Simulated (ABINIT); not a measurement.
Crystal: NbC (Niobocarbide).

```
CELL_PARAMETERS angstrom
0.00000 2.23455 2.23455
2.23455 0.00000 2.23455
2.23455 2.23455 0.00000
ATOMIC_POSITIONS crystal
Nb 0.00000 0.00000 0.00000
C 0.50000 0.50000 0.50000
```

Base run:

* Program: ABINIT 10.8.3 (patched build)
* Functional: AM05
* Potentials or basis: JTH PAW PBE v2.0
* Cutoff: 517 eV
* k mesh: 10 × 10 × 10
* Occupations: fermi-dirac, width 0.05 eV
* Spin: no spin polarisation

Its results: band gap on the k mesh none (metal or under the smearing width); pressure -6.1 GPa.

**Question.** After a change of settings the same cell gave: band gap on the k mesh none (metal or under the smearing width); pressure 13.4 GPa. Which change was it?
A. functional from AM05 to BP86
B. spin from no spin polarisation to spin-orbit coupling, no magnetisation
C. functional from AM05 to revPBE; spin from no spin polarisation to spin-orbit coupling, no magnetisation
D. functional from AM05 to BLYP

**Answer.** D.

BLYP binds less tightly than AM05, so the same cell stands under more pressure.

Caveats: the PAW data sets were made with another functional, which shifts forces and pressure a little.

Runs at the PBE level aren't shown here.

Run times: 12 timed runs behind this (inputs of 2 atoms) took 7.9 s to 2.5 min of wall time each (median 66 s), on one thread of Arm Neoverse V1 or Arm Neoverse V2. Of these: BLYP band structure, 24 s; AM05 band structure with spin-orbit coupling, 2.5 min. The times give a sense of scale, and aren't a controlled comparison. The hosts were shared with other jobs, which can slow a run.
